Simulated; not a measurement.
## CdTe (F-43m), a vibration from a frozen displacement

Level of theory: DFT PBEsol, scalar-relativistic, plane waves, PAW. Cutoff 420 eV, Γ-centred 4×4×4 k-points, Gaussian smearing of 0.05 eV. Spin–orbit coupling is left out, which matters for the heavy elements here. No spin polarisation. Energies are free energies at this smearing, counted from the undisturbed cell; pressure is positive in compression.

The undisturbed cell (relaxed at this level):

```xyz
8
Lattice="6.4893 0.0000 0.0000 0.0000 -6.4893 0.0000 0.0000 0.0000 -6.4893" Properties=species:S:1:pos:R:3 pbc="T T T"
Cd    0.0000    0.0000    0.0000
Cd    3.2447   -3.2447    0.0000
Cd    3.2447    0.0000   -3.2447
Cd    0.0000   -3.2447   -3.2447
Te    4.8670   -4.8670   -4.8670
Te    1.6223   -1.6223   -4.8670
Te    1.6223   -4.8670   -1.6223
Te    4.8670   -1.6223   -1.6223
```

Atom 5 (Te) is moved by x along the Cartesian unit vector (0.000, 0.000, 1.000); the cell and all other atoms stay fixed. The cell's volume is 273.28 Å³; the moved atoms weigh 127.600 u together and the others 832.456 u. Some rows repeat others by symmetry and weren't run.

```
  x (Å)  ΔE (meV/cell) total force on the moved atoms along the move (eV/Å) pressure (GPa)
-0.4500         608.95                                                2.6294          0.8459
-0.3938         469.41                                                2.3338          0.6527
-0.3375         346.68                                                2.0237          0.4818
-0.2813         241.92                                                1.7027          0.3353
-0.2250         155.33                                                1.3720          0.2137
-0.1688          87.66                                                1.0351          0.1183
-0.1125          39.01                                                0.6925          0.0496
-0.0563           9.78                                                0.3474          0.0082
 0.0000           0.00                                                0.0000         -0.0057
 0.0563           9.78                                               -0.3474          0.0082
 0.1125          39.01                                               -0.6925          0.0496
 0.1688          87.66                                               -1.0351          0.1183
 0.2250         155.33                                               -1.3720          0.2137
 0.2813         241.92                                               -1.7027          0.3353
 0.3375         346.68                                               -2.0237          0.4818
 0.3938         469.41                                               -2.3338          0.6527
 0.4500         608.95                                               -2.6294          0.8459
```

Problem. What frequency belongs to this motion?

Solution. The force constant is k = −dF/dx = 6.171 eV/Å², from the parabola through x = -0.0563, 0 and 0.0563. In every cell the moved atoms swing against the rest, so the mass is μ = m₁m₂/(m₁ + m₂) = 110.641 u, and ν̃ = 521.5 cm⁻¹ × √(|k|/μ) = 123 cm⁻¹. The pattern needn't be a normal mode: ν̃² is then a weighted mean of the squared nonzero frequencies at the zone centre of this cell, taken without macroscopic field, so it lies between the lowest and the highest of them.

Problem. How far does the harmonic law reach?

Solution. At x = -0.450 Å, kx²/2 = 624.76 meV against the computed 608.95 meV (-2.5 %): the well is still close to harmonic there.

Problem. The pressure changes with x². What does that say about the frequency under compression?

Solution. With E = k(V)x²/2, k ∝ V^(−2γ) and x scaling with the cell as V^(1/3), P − P0 = −∂E/∂V = (2γ − 2/3) ΔE/V. At x = 0.1125 Å, V(P − P0) = 273.28 × 0.05522 / 160.2 eV = 94.19 meV and ΔE = 39.01 meV, so γ = 1/3 + V(P − P0)/(2ΔE) = 1.54. This is the Grüneisen parameter of the motion under uniform scaling of the cell: shrinking the cell evenly by 1 % in volume raises the frequency by about 1.54 %.

Cost: 9 runs of about 1.5 core-minutes in all, on AMD EPYC 9R45 (Zen 5) (shared hosts).